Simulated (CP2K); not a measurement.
The system is YSi.

```
Y Si
1.0
     5.70193    0.00000    0.00000
    -4.09064    3.97224    0.00000
     0.00000    0.00000    3.83365
Y Si
2 2
Direct
  0.85937 0.14063 0.25000
  0.14063 0.85937 0.75000
  0.57552 0.42448 0.25000
  0.42448 0.57552 0.75000
```

The cell is a database's computed one.

Base run:

```yaml
Program: CP2K 2026.2
Functional: TASK
Potentials_or_basis: POTENTIAL_UZH Y GTH-SCAN-q11, Si GTH-SCAN-q4; TZVP-MOLOPT-SCAN-GTH basis
Density_cutoff: 9184 eV
k_mesh: 7 × 7 × 7
Occupations: fermi-dirac, width 0.0259 eV
Spin: no spin polarisation
```

Its results: band gap on the k mesh none (metal or under the smearing width); pressure 3.9 GPa; largest force 0.077 eV/Å.

Task: The run is repeated on the same cell with these changes: functional from TASK to SCAN; occupations from fermi-dirac, width 0.0259 eV to fermi-dirac, width 0.05 eV. What comes out?

Result: Band gap on the k mesh none (metal or under the smearing width); pressure -0.2 GPa; largest force 0.055 eV/Å.

Caveats: the basis of atomic orbitals isn't converged, which shifts pressures, moduli and gaps; the potentials were made for another functional, which shifts forces and pressure (some runs).

Wall time of the runs with 4 atoms in the input: TASK band structure, 4.4 min; SCAN band structure, 4.6 min. They ran on 3 MPI ranks of Arm Neoverse V1. Launch command: `OMP_NUM_THREADS=1 mpirun -n 3 cp2k.psmp -i ysi_bands.inp -o ysi_bands.out`. This isn't a like-for-like benchmark. The hosts were shared with other jobs.
